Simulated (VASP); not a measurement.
Input of a VASP 6.6.1 run:

File INCAR:

```
SYSTEM = ZnF2
ALGO = Fast ; EDIFF = 1E-6
ENCUT = 520 ; GGA = PS
ISIF = 2 ; ISMEAR = 0
LASPH = .TRUE. ; LCHARG = .TRUE.
LELF = .TRUE. ; LREAL = .FALSE.
LVHAR = .TRUE. ; LWAVE = .FALSE.
NBANDS = 35 ; NELM = 100
PREC = Accurate ; SIGMA = 0.05
```

The input KPOINTS:

```
k-points
0
G
  6 6 8
  0 0 0
```

The input POSCAR:

```
ZnF2
1.0
    4.7167781569      0.0000139672      0.0001569516
    0.0000139672      4.7161760854     -0.0003075614
    0.0001040953     -0.0002039846      3.1285781862
Zn F
2 4
Direct
    0.0000001328      0.0000008872      0.0000077777
    0.4999996553      0.4999993842      0.4999954517
    0.3038564730      0.3035550015     -0.0000116843
    0.1961470135      0.8035505887      0.4999832175
    0.6961396269      0.6964474885      0.0000095929
    0.8038570987      0.1964466499      0.5000156444
```

Potentials or basis: VASP PAW PBE potentials, release 64 (Zn, F).

The run is started by

```bash
$ cat potpaw_PBE.64/Zn/POTCAR potpaw_PBE.64/F/POTCAR > POTCAR
$ mpirun -np 1 vasp_std > vasp.out
```

Question: Estimate the largest force.

Answer: 0.009 eV/Å.

Question: Estimate the band gap on the k mesh.

Answer: 3.36 eV, direct.

Question: Predict the pressure.

Answer: 0.6 GPa.

Forces in eV/Å, atoms in the order of the input:
```
Zn   0.000  0.000  0.000
Zn   0.000  0.000  0.000
F   -0.007 -0.007  0.000
F    0.006 -0.006  0.000
F    0.007  0.006  0.000
F   -0.007  0.006  0.000
```

Caveat: the PAW data sets were made with another functional, which shifts forces and pressure a little. A k mesh can miss the band edges.

The PBEsol single point behind this (6 atoms in its input) took 4 min of wall time on one MPI rank of Intel Xeon Platinum 8488C (Sapphire Rapids). The host was shared, so the time is rough.
